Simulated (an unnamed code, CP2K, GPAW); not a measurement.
Sn: 3 runs at one level of theory

```
Sn
1.0
     4.45495    0.00000    0.00000
    -3.30667    2.98538    0.00000
    -0.57414   -1.49269    4.15799
Sn
2
Direct
  0.00000 0.00000 0.00000
  0.75000 0.25000 0.50000
```

Alike in all runs: task single point; functional PBE; k mesh 9 × 9 × 9; occupations gaussian, width 0.1 eV; no spin polarisation; no spin-orbit coupling. Pressure is positive in compression and, in plane waves, holds the error of the finite cutoff.

| program and potentials | plane-wave cutoff (eV) | notes | pressure (GPa) |
| --- | --- | --- | --- |
| CP2K, POTENTIAL_UZH Sn GTH-PBE-q4; TZVP-MOLOPT-PBE-GTH basis | - | atomic basis; 4 valence electrons an atom on average | 2.44 |
| unnamed code, all-electron LAPW, scalar-relativistic | - | - | 1.41 |
| GPAW, GPAW PAW data sets (gpaw-data 1.2.1) | 600 | 14 valence electrons an atom on average | 1.13 |

The pressure spans 1.13 (GPAW, GPAW PAW data sets (gpaw-data 1.2.1)) to 2.44 GPa (CP2K, POTENTIAL_UZH Sn GTH-PBE-q4; TZVP-MOLOPT-PBE-GTH basis), with all-electron results at 1.41. Rows in atomic bases carry the error of their basis and grid, which can be large.

Differences between rows come from potentials, basis sets and numerical settings, since the functional is the same but for its coding. Runs on potential files found faulty are left out.

The cell is that of white (β) tin, and all three runs put it under compression, so PBE would favour a somewhat larger volume at this shape. That fits the functional's known tendency to underbind heavy p-block elements: its gradient correction weakens the cohesion that the diffuse 5s and 5p electrons provide, and the equilibrium volume comes out too large. White tin is a fairly soft metal, which makes the strain for a given pressure larger than in a stiff one, but pressures of this size still correspond to only a small change in lattice constant.

The sign of the pressure is better supported than its magnitude. GPAW, with the 4d shell in the valence, lies close to the all-electron value of 1.41 GPa, while the four-electron CP2K run is clearly higher at 2.44 GPa, which may reflect the 4d shell being left in the core, the atomic basis, or both. An average pressure also says nothing about whether the axial ratio is relaxed, since stresses along and across the tetragonal axis can partly cancel.

Wall time with 2 atoms in the input: PBE single point in the unnamed code, 14 s on one thread of Intel Xeon at 2.7 GHz. The hosts were shared, and the unnamed code was a development build.
